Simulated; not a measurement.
The calculation used an electronic-structure code, DFT PBE, scalar-relativistic, plane waves, PAW. Settings: cutoff 420 eV, Γ-centred meshes spaced at most about 0.3 Å⁻¹ (2π included), Gaussian smearing. No spin polarisation.

These are static total energies at zero pressure.

Question: Order these relaxed structures of MgO by energy, lowest first, with the energy over the lowest of them.
A.

```xyz
6
Lattice="2.9792 0.0000 0.0000 0.0000 3.2338 0.0000 0.0000 0.0000 7.7815" Properties=species:S:1:pos:R:3 pbc="T T T"
Mg    1.4896    1.6169    1.3299
Mg    1.4896    1.6169    6.4515
Mg    0.0000    0.0000    3.8907
O     1.4896    0.0000    2.5236
O     0.0000    1.6169    0.0000
O     1.4896    0.0000    5.2579
```

B.

```xyz
4
Lattice="3.5206 0.0000 0.0000 -1.7603 3.0489 0.0000 0.0000 0.0000 4.2381" Properties=species:S:1:pos:R:3 pbc="T T T"
Mg    1.7603    1.0163    3.1786
Mg    0.0000    2.0326    1.0595
O     1.7603    1.0163    1.0595
O     0.0000    2.0326    3.1786
```

C.

```xyz
4
Lattice="1.4454 -5.8020 0.0000 1.4454 5.8020 0.0000 0.0000 0.0000 2.9091" Properties=species:S:1:pos:R:3 pbc="T T T"
Mg    1.4454    1.8335    2.1819
Mg    1.4454   -1.8335    0.7273
O     1.4454    4.0168    2.1819
O     1.4454   -4.0168    0.7273
```

Answer: B (0 meV/atom), C (175 meV/atom), A (279 meV/atom). Forms: B P6_3/mmc; C Cmcm; A Pmmm. Counting O atoms around Mg (those within 1.25 times the shortest such distance or 1.15 times the sum of covalent radii): B has Mg 5; C has Mg 5; A has Mg 4. Origin: A and C, invented; B, reached from a Materials Project cell. Shaken at random and relaxed again, B came back. The lowest form computed isn't among them: it has the rock salt type, space group Fm-3m (No. 225), 9.6 Å³/atom, is reached from a Materials Project cell and lies 35 meV/atom below the best shown.

Weakly bound directions are ill-defined at this level, which has no dispersion term (Cmcm), and this can change margins and order among such cells. Cells without such a test can be saddle points. Some types were kept out of the candidates beforehand, so the set may lack a known form.
